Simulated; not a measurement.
**CaGaSiH, a database entry at a rescaled volume**

```
CELL_PARAMETERS angstrom
4.08668 0.00000 0.00000
-2.04334 3.53917 0.00000
0.00000 0.00000 4.75765
ATOMIC_POSITIONS crystal
H 0.66670 0.33330 0.92500
Si 0.33330 0.66670 0.43370
Ga 0.66670 0.33330 0.55680
Ca 0.00000 0.00000 0.00000
```

Level: r2SCAN, no spin polarisation; 500 eV; 7×7×6 Γ-centred mesh; fermi-dirac occupations (width 0.1 eV); the program, fixed geometry.

Question: Is the cell too large or too small?

Answer: The pressure is -0.9 GPa (compression positive), so with the atoms held at these fractions the cell would first shrink.

Question: Where is the largest force?

Answer: The largest is on H1: 0.13 eV/Å, components (0.00, 0.00, -0.13). It makes 0° with the line to a nearest neighbour, Ga3 at 1.75 Å, pointing towards it.

Question: What is the formation energy?

Answer: -0.46 eV an atom against the elements' usual phases (free molecules for gases, crystals otherwise, with no correction for O₂ or N₂), so it is bound against them; other compounds may still compete. Relaxing would lower it.

Question: What is the band gap?

Answer: The gap is 0.48 eV, indirect (the least direct gap found is 1.55 eV). A semilocal functional usually gives too small a gap.

Question: What do density and ELF say about some of the short contacts?

Answer: H–Ga at 1.75 Å: least valence density 0.53 e/Å³ and ELF 0.43 there. Ca–H at 2.39 Å: least valence density 0.13 e/Å³ and ELF 0.06 there, a closed-shell (ionic or weak) contact. Both are smooth PAW fields, read partly inside the augmentation spheres.

Question: How is the charge shared?

Answer: Bader charges in e: Ca +1.44, Ga +0.10, Si -0.94, H -0.61. In the mean Ca gives up most and Si takes most.

Origin: a database entry at a rescaled volume.

The run behind this (4 atoms in its input) took 65 s (wall time) on one thread (processor not recorded). The program was a development build.
